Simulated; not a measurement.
## TaS2: equation of state with revPBE

Crystal: TaS2.

```
Ta S
1.0
     3.35000    0.00000    0.00000
    -1.67500    2.90119    0.00000
     0.00000    0.00000    5.86000
Ta S
1 2
Cartesian
  0.0000 0.0000 0.0000
  1.6750 0.9671 4.3950
  0.0000 1.9341 1.4650
```

* Program: an electronic-structure code
* Task: equation of state
* Functional: revPBE
* Potentials or basis: built-in PAW
* Cutoff: 420 eV
* Density cutoff: 1680 eV
* k mesh: 9 × 9 × 5
* Occupations: fermi-dirac, width 0.05 eV
* Spin: no spin polarisation

* Equilibrium volume: 20.58 Å³/atom (rough: see the caveat)
* Bulk modulus at fixed shape and positions: 117 GPa (rough)

Energy against volume, from the lowest point:
| volume (Å³/atom) | energy (meV/atom) |
| --- | --- |
| 17.845 | 165.45 |
| 18.225 | 117.25 |
| 18.605 | 78.38 |
| 18.984 | 47.96 |
| 19.364 | 25.22 |
| 19.744 | 9.45 |
| 20.123 | 0.00 |

All runs of the series together: 10 s on 2 threads of Arm Neoverse V1 (shared host).

Caveat: the potentials were made for another functional, which shifts forces and pressure; the minimum lies near or beyond the end of the volumes run; the cell was scaled at fixed shape and fractional positions, which overstates the stiffness of a crystal with free parameters, most of all of layers and chains; this functional lacks dispersion, which binds the layers, so the pressure and a relaxed spacing across them are unreliable. The run has no spin-orbit coupling, so splittings on Ta are missing.
